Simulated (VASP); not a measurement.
# Cs₂SnI₆, refit of a machine-learned force field: which settings are enough?

Cs₂SnI₆, Fm-3m (no. 225), 36 atoms in the cell. LDA, machine-learned force field (refit); PAW potentials Cs_sv, I, Sn (LDA set). VASP 6.6.1.

Wanted: force error on test frames within 10 %.

Atoms in the training cell: 36; Target temperature (K): 500.

The series start from ML_SION1: 0.5; ML_RCUT1: 8; ML_W1: 0.1; ML_MRB2: 8; ML_EPS_LOW: 1e-11; angular filter: default. Each series keeps the choices made before it, and each single choice may use up half of a tolerance.

## ML_SION1

| ML_SION1 | Force error on test frames (meV/Å) | Time for an MD step (ms) |
|---|---|---|
| 0.5 | 44.97 | 16 |
| 0.2 | 48.25 | 11 |
| 0.3 | 47.14 | 12 |
| 0.7 | 44.33 | 12 |
| 1 | 44.22 | 11 |

Chosen: 1, the value with the lowest error.

## ML_RCUT1

| ML_RCUT1 | Force error on test frames (meV/Å) | Time for an MD step (ms) |
|---|---|---|
| 8 | 44.22 | 11 |
| 4 | field unstable in the MD run | 10 |
| 5 | field unstable in the MD run | 9.5 |
| 6 | 44.66 | 10.0 |
| 10 | 44.74 | 15 |

Chosen: 8.

## ML_W1

| ML_W1 | Force error on test frames (meV/Å) | Time for an MD step (ms) |
|---|---|---|
| 0.1 | 44.22 | 11 |
| 0 | field unstable in the MD run | 12 |
| 0.3 | 44.96 | 13 |
| 0.6 | 44.77 | 13 |
| 1 | 82.42 | 1.7 |

Chosen: 0.1.

## ML_MRB2

| ML_MRB2 | Force error on test frames (meV/Å) | Time for an MD step (ms) |
|---|---|---|
| 3 | 43.9 | 4.9 |
| 4 | 44.29 | 6.5 |
| 6 | 44.22 | 9.8 |
| 8 | 44.22 | 11 |
| 12 (reference) | 44.21 | 26 |

Chosen: 3, the loosest value from which every tighter one stays within half of the tolerance.

## ML_EPS_LOW

| ML_EPS_LOW | Force error on test frames (meV/Å) | Time for an MD step (ms) |
|---|---|---|
| 1e-5 | 80.45 | 2.8 |
| 1e-7 | 47.14 | 3.1 |
| 1e-9 | 44.98 | 4.1 |
| 1e-11 | 43.9 | 4.9 |
| 1e-13 (reference) | 43.85 | 5.2 |

Chosen: 1e-9.

## Angular filter

| Angular filter | Force error on test frames (meV/Å) | Time for an MD step (ms) |
|---|---|---|
| default | 44.98 | 4.1 |
| ML_IAFILT2=1 | 44.53 | 3.7 |
| ML_LAFILT2=.FALSE. | 44.38 | 4.3 |

Chosen: ML_IAFILT2=1, the fastest of those that stay within half of the tolerance.

## All choices together

| Input | Force error on test frames (meV/Å) | Time for an MD step (ms) |
|---|---|---|
| Bayesian refit, no fast mode (naive) | 44.9 | 768 |
| chosen settings | 44.53 | 3.7 |
| reference settings throughout | 44.13 | 22 |

The tolerance is met.

## The input

INCAR.step1:
```
SYSTEM = Cs2SnI6
  ML_LMLFF = .True.
  ML_MODE = refit
  LWAVE = .False.
  LCHARG = .False.
  ML_SION1 = 1.0
  ML_RCUT1 = 8.0
  ML_W1 = 0.1
  ML_MRB2 = 3
  ML_EPS_LOW = 1E-9
  ML_IAFILT2 = 1
```

INCAR.step2:
```
SYSTEM = Cs2SnI6
  ML_LMLFF = .True.
  ML_MODE = run
  LWAVE = .False.
  LCHARG = .False.
  IBRION = 11
  ISIF = 2
  NSW = 14
  ISYM = 0
  ML_IERR = 1
  ML_OUTPUT_MODE = 1
```

INCAR.step3:
```
SYSTEM = Cs2SnI6
  ML_LMLFF = .True.
  ML_MODE = run
  LWAVE = .False.
  LCHARG = .False.
  IBRION = 0
  NSW = 300
  POTIM = 3
  TEBEG = 500
  TEEND = 500
  ISYM = 0
  MDALGO = 3
  LANGEVIN_GAMMA = 10 10 10
  ISIF = 2
  RANDOM_SEED = 523446 0 0
  ML_OUTBLOCK = 10
  NBLOCK = 300
  ML_IERR = 50
```

KPOINTS:
```
k-points
0
Gamma
  1 1 1
```

POSCAR.step1:
```
Cs2SnI6
1.0
   11.6276000000      0.0000000000      0.0000000000
    0.0000000000     11.6276000000      0.0000000000
    0.0000000000      0.0000000000     11.6276000000
Cs I Sn
8 24 4
Direct
    0.7500000000      0.7500000000      0.7500000000
    0.2500000000      0.2500000000      0.7500000000
    0.2500000000      0.7500000000      0.2500000000
    0.7500000000      0.2500000000      0.2500000000
    0.2500000000      0.2500000000      0.2500000000
    0.7500000000      0.7500000000      0.2500000000
    0.7500000000      0.2500000000      0.7500000000
    0.2500000000      0.7500000000      0.7500000000
    0.5000000000      0.5000000000      0.7546400000
    0.0000000000      0.0000000000      0.7546400000
    0.0000000000      0.5000000000      0.2546400000
    0.5000000000      0.0000000000      0.2546400000
    0.5000000000      0.5000000000      0.2453600000
    0.0000000000      0.0000000000      0.2453600000
    0.0000000000      0.5000000000      0.7453600000
    0.5000000000      0.0000000000      0.7453600000
    0.5000000000      0.7546400000      0.5000000000
    0.0000000000      0.2546400000      0.5000000000
    0.0000000000      0.7546400000      0.0000000000
    0.5000000000      0.2546400000      0.0000000000
    0.7546400000      0.5000000000      0.5000000000
    0.2546400000      0.0000000000      0.5000000000
    0.2546400000      0.5000000000      0.0000000000
    0.7546400000      0.0000000000      0.0000000000
    0.5000000000      0.2453600000      0.5000000000
    0.0000000000      0.7453600000      0.5000000000
    0.0000000000      0.2453600000      0.0000000000
    0.5000000000      0.7453600000      0.0000000000
    0.2453600000      0.5000000000      0.5000000000
    0.7453600000      0.0000000000      0.5000000000
    0.7453600000      0.5000000000      0.0000000000
    0.2453600000      0.0000000000      0.0000000000
    0.0000000000      0.0000000000      0.0000000000
    0.5000000000      0.5000000000      0.0000000000
    0.5000000000      0.0000000000      0.5000000000
    0.0000000000      0.5000000000      0.5000000000
```

POSCAR.step2:
```
Cs2SnI6
1.0
   11.559840000000      0.000000000000      0.000000000000
    0.000000000000     11.559840000000      0.000000000000
    0.000000000000      0.000000000000     11.559840000000
Cs I Sn
8 24 4
Direct
    0.740980290000      0.696554580000      0.743893390000
    0.255184680000      0.223126610000      0.729390870000
    0.212839520000      0.749527030000      0.207543790000
    0.772945670000      0.243226210000      0.247228290000
    0.264930650000      0.219116320000      0.292627660000
    0.718428560000      0.712768590000      0.252656550000
    0.760104940000      0.215360850000      0.716999760000
    0.292234180000      0.755455480000      0.719853670000
    0.498120280000      0.469066760000      0.743625160000
    0.003018840000     -0.053171690000      0.725308220000
   -0.010200040000      0.476935250000      0.230309550000
    0.526089860000     -0.035391030000      0.221570510000
    0.477672600000      0.485324220000      0.243536990000
    0.019310830000     -0.004096840000      0.236206100000
    0.008908170000      0.540925240000      0.723202140000
    0.495150840000     -0.015789990000      0.732340470000
    0.516811550000      0.736168740000      0.520649710000
    0.026757790000      0.231567300000      0.509597700000
   -0.032710860000      0.727770770000     -0.013549830000
    0.480432270000      0.251103740000      0.046905450000
    0.780315260000      0.475854190000      0.486823350000
    0.254946650000     -0.024941290000      0.451486380000
    0.236774550000      0.502154450000     -0.025983370000
    0.771286960000      0.014508480000     -0.006180500000
    0.508149030000      0.230197050000      0.516286740000
   -0.006399800000      0.735951380000      0.433267970000
    0.037716280000      0.216313070000     -0.026936810000
    0.533382740000      0.754051770000     -0.010580450000
    0.267466550000      0.495709160000      0.485522090000
    0.768825480000     -0.019798910000      0.504411790000
    0.732703410000      0.476079830000      0.002796450000
    0.276903530000     -0.016817660000      0.001693300000
    0.021559450000     -0.030961370000     -0.026656960000
    0.503153320000      0.492480160000     -0.001359410000
    0.514950890000     -0.020831120000      0.475982830000
    0.024706000000      0.500897010000      0.489384600000
```

POSCAR.step3:
```
Cs2SnI6
1.0
   23.119679884724      0.000000000000      0.000000000000
    0.000000000000     23.119679884724      0.000000000000
    0.000000000000      0.000000000000     34.679519827086
Cs I Sn
96 288 48
Direct
    0.375000000000      0.375000000000      0.250000000000
    0.375000000000      0.375000000000      0.583333333300
    0.375000000000      0.375000000000      0.916666666700
    0.375000000000      0.875000000000      0.250000000000
    0.375000000000      0.875000000000      0.583333333300
    0.375000000000      0.875000000000      0.916666666700
    0.875000000000      0.375000000000      0.250000000000
    0.875000000000      0.375000000000      0.583333333300
    0.875000000000      0.375000000000      0.916666666700
    0.875000000000      0.875000000000      0.250000000000
    0.875000000000      0.875000000000      0.583333333300
    0.875000000000      0.875000000000      0.916666666700
    0.125000000000      0.125000000000      0.250000000000
    0.125000000000      0.125000000000      0.583333333300
    0.125000000000      0.125000000000      0.916666666700
    0.125000000000      0.625000000000      0.250000000000
    0.125000000000      0.625000000000      0.583333333300
    0.125000000000      0.625000000000      0.916666666700
    0.625000000000      0.125000000000      0.250000000000
    0.625000000000      0.125000000000      0.583333333300
    0.625000000000      0.125000000000      0.916666666700
    0.625000000000      0.625000000000      0.250000000000
    0.625000000000      0.625000000000      0.583333333300
    0.625000000000      0.625000000000      0.916666666700
    0.125000000000      0.375000000000      0.083333333300
    0.125000000000      0.375000000000      0.416666666700
    0.125000000000      0.375000000000      0.750000000000
    0.125000000000      0.875000000000      0.083333333300
    0.125000000000      0.875000000000      0.416666666700
    0.125000000000      0.875000000000      0.750000000000
    0.625000000000      0.375000000000      0.083333333300
    0.625000000000      0.375000000000      0.416666666700
    0.625000000000      0.375000000000      0.750000000000
    0.625000000000      0.875000000000      0.083333333300
    0.625000000000      0.875000000000      0.416666666700
    0.625000000000      0.875000000000      0.750000000000
    0.375000000000      0.125000000000      0.083333333300
    0.375000000000      0.125000000000      0.416666666700
    0.375000000000      0.125000000000      0.750000000000
    0.375000000000      0.625000000000      0.083333333300
    0.375000000000      0.625000000000      0.416666666700
    0.375000000000      0.625000000000      0.750000000000
    0.875000000000      0.125000000000      0.083333333300
    0.875000000000      0.125000000000      0.416666666700
    0.875000000000      0.125000000000      0.750000000000
    0.875000000000      0.625000000000      0.083333333300
    0.875000000000      0.625000000000      0.416666666700
    0.875000000000      0.625000000000      0.750000000000
    0.125000000000      0.125000000000      0.083333333300
    0.125000000000      0.125000000000      0.416666666700
    0.125000000000      0.125000000000      0.750000000000
    0.125000000000      0.625000000000      0.083333333300
    0.125000000000      0.625000000000      0.416666666700
    0.125000000000      0.625000000000      0.750000000000
    0.625000000000      0.125000000000      0.083333333300
    0.625000000000      0.125000000000      0.416666666700
    0.625000000000      0.125000000000      0.750000000000
    0.625000000000      0.625000000000      0.083333333300
    0.625000000000      0.625000000000      0.416666666700
    0.625000000000      0.625000000000      0.750000000000
    0.375000000000      0.375000000000      0.083333333300
[... 324 lines left out ...]
    0.000000000000      0.000000000000      0.333333333300
    0.000000000000      0.000000000000      0.666666666700
    0.000000000000      0.500000000000      0.000000000000
    0.000000000000      0.500000000000      0.333333333300
    0.000000000000      0.500000000000      0.666666666700
    0.500000000000      0.000000000000      0.000000000000
    0.500000000000      0.000000000000      0.333333333300
    0.500000000000      0.000000000000      0.666666666700
    0.500000000000      0.500000000000      0.000000000000
    0.500000000000      0.500000000000      0.333333333300
    0.500000000000      0.500000000000      0.666666666700
    0.250000000000      0.250000000000      0.000000000000
    0.250000000000      0.250000000000      0.333333333300
    0.250000000000      0.250000000000      0.666666666700
    0.250000000000      0.750000000000      0.000000000000
    0.250000000000      0.750000000000      0.333333333300
    0.250000000000      0.750000000000      0.666666666700
    0.750000000000      0.250000000000      0.000000000000
    0.750000000000      0.250000000000      0.333333333300
    0.750000000000      0.250000000000      0.666666666700
    0.750000000000      0.750000000000      0.000000000000
    0.750000000000      0.750000000000      0.333333333300
    0.750000000000      0.750000000000      0.666666666700
    0.250000000000      0.000000000000      0.166666666700
    0.250000000000      0.000000000000      0.500000000000
    0.250000000000      0.000000000000      0.833333333300
    0.250000000000      0.500000000000      0.166666666700
    0.250000000000      0.500000000000      0.500000000000
    0.250000000000      0.500000000000      0.833333333300
    0.750000000000      0.000000000000      0.166666666700
    0.750000000000      0.000000000000      0.500000000000
    0.750000000000      0.000000000000      0.833333333300
    0.750000000000      0.500000000000      0.166666666700
    0.750000000000      0.500000000000      0.500000000000
    0.750000000000      0.500000000000      0.833333333300
    0.000000000000      0.250000000000      0.166666666700
    0.000000000000      0.250000000000      0.500000000000
    0.000000000000      0.250000000000      0.833333333300
    0.000000000000      0.750000000000      0.166666666700
    0.000000000000      0.750000000000      0.500000000000
    0.000000000000      0.750000000000      0.833333333300
    0.500000000000      0.250000000000      0.166666666700
    0.500000000000      0.250000000000      0.500000000000
    0.500000000000      0.250000000000      0.833333333300
    0.500000000000      0.750000000000      0.166666666700
    0.500000000000      0.750000000000      0.500000000000
    0.500000000000      0.750000000000      0.833333333300
```

1 further input file isn't shown.

Commands (each step's output is kept before the next begins):
```
cat potpaw_LDA.64/Cs_sv/POTCAR potpaw_LDA.64/I/POTCAR potpaw_LDA.64/Sn/POTCAR > POTCAR
cp ../ML_AB.train ML_AB
cp INCAR.step1 INCAR
cp POSCAR.step1 POSCAR
mpirun -np 8 vasp_gam > vasp.out
cp ML_FFN ML_FF
# POSCAR.test: 13 further structures after the one in POSCAR, taken evenly from XDATCAR of a force-field run
cp INCAR.step2 INCAR
cp POSCAR.step2 POSCAR
mpirun -np 8 vasp_gam < POSCAR.test > vasp.out
cp INCAR.step3 INCAR
cp POSCAR.step3 POSCAR
mpirun -np 8 vasp_gam > vasp.out
```

Limits: The settings are judged on half of the 14 test frames, all at one temperature; the other half is kept to check the outcome.

The chosen input took VASP 6.6.1 10 s on 8 cores (AMD EPYC 9R45 (Zen 5)), a shared host.

## An input that fails: room for too few structures

VASP's message: ML_MCONF is smaller than the number of structures in the ML_AB file (263), please increase ML_MCONF.

Changes against the starting input:
```
+ ML_MCONF = 5
```
